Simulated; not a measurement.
SnS:

```
Sn S
1.0
     0.00000    3.26514    3.26514
     3.26514    0.00000    3.26514
     3.26514    3.26514    0.00000
Sn S
1 1
Cartesian
  0.0000 0.0000 0.0000
  1.6326 1.6326 1.6326
```

Measurements of this composition are mostly on another form, of space group No. 62.

Base run:

| Property | Result |
| --- | --- |
| Program | unnamed code |
| Functional | PBEsol |
| Potentials or basis | all-electron LAPW, scalar-relativistic |
| Cutoff | 191 eV (chosen from the basis error) |
| Basis error allowed | 0.001 eV/atom |
| k mesh | 7 × 7 × 7 |
| Occupations | fermi-dirac, width 0.05 eV |
| Spin | no spin polarisation |

Its results: band gap on the k mesh 0.32 eV, indirect (least direct gap 0.74 eV); pressure -1.8 GPa.

Task: The run is repeated on the same cell with these changes: functional from PBEsol to r2SCAN. What comes out?

Result: Band gap on the k mesh 0.45 eV, indirect (least direct gap 0.89 eV); pressure -0.9 GPa.

r2SCAN gives the wider gap, since meta-GGAs in the generalised Kohn-Sham scheme recover part of the derivative discontinuity.

Caveats: spin-orbit coupling is left out, which moves the levels of the heavy elements; the mesh misses the band edges, which the band path finds closer together.

Wall-clock times with 2 atoms in the input: PBEsol band structure, 67 s; r2SCAN band structure, 81 s. They ran on one thread of Intel Xeon at 2.5 GHz (Skylake/Cascade Lake). The times give a sense of scale, and aren't a controlled comparison. The hosts were shared, and the program was a development build.
